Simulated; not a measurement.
The system is HgSe.

```xyz
2
Lattice="0.0000 3.0390 3.0390 3.0390 0.0000 3.0390 3.0390 3.0390 0.0000" Properties=species:S:1:pos:R:3 pbc="T T T"
Hg    0.0000    0.0000    0.0000
Se    4.5585    4.5585    4.5585
```

* Program: an electronic-structure code
* Task: relaxation of cell and atoms
* Functional: BLYP
* Potentials or basis: all-electron LAPW, scalar-relativistic
* Basis error allowed: 0.001 eV/atom
* k mesh: 8 × 8 × 8
* Occupations: fermi-dirac, width 0.05 eV
* Spin: no spin polarisation

At the start: volume 28.07 Å³/atom.

**Question.** Where does the relaxation end?

**Answer.** Over 5 steps the energy falls by 110.6 meV/atom and the volume is 33.03 Å³/atom (+17.7 %); space group F-43m (No. 216, to 0.05 Å).

Step by step:
```csv
step,energy change (eV),largest force (eV/Å),volume (Å³)
1,0.0000,0.0000,56.13
2,-0.2183,0.0000,64.75
3,-0.2211,0.0000,65.70
4,-0.2213,0.0000,66.06
5,-0.2213,0.0000,66.06
```

Final structure:
```
CELL_PARAMETERS angstrom
0.00000 3.20851 3.20851
3.20851 0.00000 3.20851
3.20851 3.20851 0.00000
ATOMIC_POSITIONS crystal
Hg 0.00000 0.00000 0.00000
Se 0.75000 0.75000 0.75000
```

Caveat: the volume moved by over 15 %; the volume moved by +18 % from the deposited cell, more than functionals usually miss.

Cost: the BLYP cell relaxation behind this (2 atoms in its input) took 50 s (wall time) on one thread of Intel Xeon Platinum 8488C (Sapphire Rapids), with a peak memory of 0.36 GiB. Command: `dft run input.yaml --threads 1 --pin off --max-ram 3072MiB --backend cpu --events-out ev --progress --plain --runs-dir out`. The host was shared, and the program was a development build.
